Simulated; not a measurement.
**Notes on LiHO**

```
CELL_PARAMETERS angstrom
3.58378 0.00000 0.00000
0.00000 3.58378 0.00000
0.00000 0.00000 4.38018
ATOMIC_POSITIONS crystal
O 0.00000 0.50000 0.19410
O 0.50000 0.00000 0.80590
H 0.00000 0.50000 0.40720
H 0.50000 0.00000 0.59280
Li 0.00000 0.00000 0.00000
Li 0.50000 0.50000 0.00000
```

Level: LDA, no spin polarisation; 420 eV; 7×7×6 Γ-centred mesh; tetrahedron occupations; fixed geometry.

Charges: Bader charges in e: Li +0.87, H +0.57, O -1.44. In the mean Li gives up most and O takes most.
Forces: The largest is on O1 (and as large on other atoms): 2.43 eV/Å, components (0.00, 0.00, -2.43). It makes 180° with the line to a nearest neighbour, H3 at 0.93 Å, pointing away from it.
Band edges: Within 0.7 eV of the edges, the states project mainly on O p (97 %) below the gap and on Li s (43 %), O s (21 %) and H s (17 %) above it.
Electronic structure: The gap is 3.92 eV, direct at the points sampled. A semilocal functional usually gives too small a gap.
Stress: The pressure is -0.7 GPa (compression positive), so with the atoms held at these fractions the cell would first shrink; the forces are large, so a full relaxation may end otherwise. The principal stresses -5.3, -5.3, 8.3 GPa differ, so its shape would change too.

Origin: a database entry at a rescaled volume. 

The run behind this (6 atoms in its input) took 50 s (wall time) on one thread (processor not recorded). The command was `dft run input.yaml --threads 1 --pin off --max-ram 2560MiB --backend cpu --events-out ev --progress --plain --runs-dir out`. The program was a development build.
